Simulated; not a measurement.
**AlAs under changes of volume**

One of the cells (22.675 Å³/atom); the others are scaled copies at fixed shape and fractional positions:

```
As Al
1.0
     0.00000    2.83040    2.83040
     2.83040    0.00000    2.83040
     2.83040    2.83040    0.00000
As Al
1 1
Direct
  0.75000 0.75000 0.75000
  0.00000 0.00000 0.00000
```

```yaml
Program: an electronic-structure code
Functional: LDA
Potentials_or_basis: JTH PAW LDA
Cutoff: 1350 eV
Density_cutoff: 6750 eV
k_mesh: 8 × 8 × 8
Occupations: fermi-dirac, width 0.05 eV
Spin: no spin polarisation
```

| volume (Å³/atom) | energy over the lowest point (meV/atom) | pressure (GPa) | gap on the mesh (eV) |
| --- | --- | --- | --- |
| 21.314 | 10.38 | 3.6 | 1.25 |
| 21.768 | 2.73 | 1.8 | 1.28 |
| 22.221 | 0.00 | 0.2 | 1.32 |
| 22.675 | 1.68 | -1.3 | 1.35 |
| 23.128 | ? | ? | ? |
| 23.582 | 16.53 | -3.8 | 1.41 |
| 24.035 | 28.93 | -4.9 | 1.39 |

Question: What does the run at 23.128 Å³/atom give?

Answer: Energy over the lowest point 7.33 meV/atom; pressure -2.6 GPa; gap on the mesh 1.38 eV.

Worked out: A Birch-Murnaghan fit of order 3 (a polynomial in V^(-2/3)) to the other rows has its minimum at 22.27 Å³/atom with B0 = V·E''(V) = 76 GPa and B' = 4.2. It gives 7.31 meV/atom at 23.128 Å³/atom, against the run's 7.33, and -dE/dV = -2.6 GPa, against -2.6. A parabola through the other rows of the gap, of slope 0.987 eV per unit of ln V there, gives 1.38 eV, against the run's 1.38.

Energies are extrapolated to zero smearing.

A mesh can miss the band edges. Spin-orbit coupling on As is left out.

Run times: 7 timed runs behind this (LDA single point; inputs of 2 atoms) took 10 to 14 s of wall time each (median 11 s), on 2 threads of Intel Xeon at 2.5 GHz (Skylake/Cascade Lake). Launch command: `dft run input.yaml --threads 2 --pin off --max-ram 5120MiB --backend cpu --events-out ev --progress --plain --runs-dir out`. The hosts were shared, and the program was a development build.
